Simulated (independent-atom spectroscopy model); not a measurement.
## Rb₂Pt₃S₄: X-ray fluorescence

Material: Rb₂Pt₃S₄, density 6.377 g/cm³ (from a cell in the Crystallography Open Database). Simulated primary fluorescence of a thick homogeneous sample (Sherman equation, xraylib cascade cross sections); no secondary enhancement or detector response. Only a fixed set of main lines is modelled (Kα, Kβ; from Sc Lℓ, Lη, Lα, Lβ1-4,6,15, Lγ1-3; from Gd Mα and Mβ, which are rough), and Siegbahn partners within 80 eV are merged at their weighted mean. Lines under 1 keV or 0.3 % are left out.

Conditions: 17.479 keV photons, incidence 30°, take-off 60° from the surface.

```tsv
energy (keV)	assignment	relative intensity	depth (μm)
1.694	Rb Lα1,2	0.66	0.95
1.752	Rb Lβ1	0.33	1.0
2.050	Pt Mα1,2	2.7	0.90
2.127	Pt Mβ	1.3	0.87
8.266	Pt Lℓ	4.5	4.4
9.362	Pt Lα2	10.8	5.1
9.443	Pt Lα1	96.1	5.2
9.975	Pt Lη	1.8	5.5
10.840	Pt Lβ6	1.5	5.9
10.854	Pt Lβ4	6.6	5.9
11.071	Pt Lβ1	71.2	6.0
11.235	Pt Lβ3	7.9	6.1
11.248	Pt Lβ2,15	23.2	6.1
12.942	Pt Lγ1	12.1	5.3
13.273	Pt Lγ2	1.5	5.4
13.361	Pt Lγ3	1.7	4.8
13.375	Rb Kα1,2	100.0	4.8
14.958	Rb Kβ1,3	16.6	5.1
15.185	Rb Kβ2	1.9	5.2
```

The depth is the 1/e sampling depth of each line in this geometry.

Q: How do the shares of the listed intensity compare with the atomic fractions?

A: Pt: 67.0 % of the intensity, 33.3 % of the atoms; Rb: 33.0 % of the intensity, 22.2 % of the atoms. Excitation, fluorescence yield and absorption in the matrix differ from line to line. No peak is listed for S (not excited, outside the range or under the cut).
